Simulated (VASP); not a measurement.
# GeSe2: single point with PBE

The system is GeSe2.

```
CELL_PARAMETERS angstrom
-2.99572 2.99572 4.91156
2.99572 -2.99572 4.91156
2.99572 2.99572 -4.91156
ATOMIC_POSITIONS crystal
Ge 0.50000 0.50000 0.00000
Ge 0.25000 0.75000 0.50000
Se 0.37494 0.86175 0.98677
Se 0.13825 0.12502 0.51319
Se 0.87498 0.38817 0.01323
Se 0.61183 0.62506 0.48681
```

- Program: VASP 6.6.1
- Task: single point
- Functional: PBE
- Potentials or basis: VASP PAW PBE potentials, release 64 (Ge_d, Se)
- Cutoff: 520 eV
- k mesh: 4 × 4 × 4
- Occupations: gaussian, width 0.1 eV
- Spin: no spin polarisation
- Dipole correction: no
- Further INCAR settings: ALGO = Normal; EDIFF = 1e-06; NBANDS = 35

- Pressure: 0.1 GPa
- Largest force: 0.032 eV/Å
- Band gap on the k mesh: 1.63 eV, indirect (least direct gap 1.66 eV)

Forces on the atoms (eV/Å):
```
Ge   0.000  0.000  0.000
Ge   0.000  0.000  0.000
Se   0.031 -0.001  0.002
Se  -0.001 -0.031 -0.002
Se  -0.031  0.001  0.002
Se   0.001  0.031 -0.002
```

Stress tensor (GPa, compression positive):
```
 0.25  0.00  0.00
 0.00  0.25  0.00
 0.00  0.00 -0.07
```

Levels at points of the mesh, in eV from the valence-band top:
```csv
k point,band 23,band 24,band 25,band 26,band 27,band 28,band 29,band 30
"(0.00, 0.00, 0.00)",-1.66,-0.31,-0.31,0.00,1.66,2.50,2.77,4.32
"(0.50, 0.00, 0.00)",-1.01,-0.89,-0.55,-0.27,2.22,2.30,3.77,4.18
"(0.50, 0.50, 0.00)",-0.79,-0.79,-0.23,-0.23,1.86,1.86,3.89,3.89
"(0.50, 0.50, 0.50)",-1.75,-1.75,-0.37,-0.37,1.63,1.63,3.00,3.00
```

It took 64 s on 1 thread of AMD EPYC 9R45 96-Core Processor (Zen 5), on a shared host, peak memory 0.32 GiB.

A k mesh can miss the band edges.
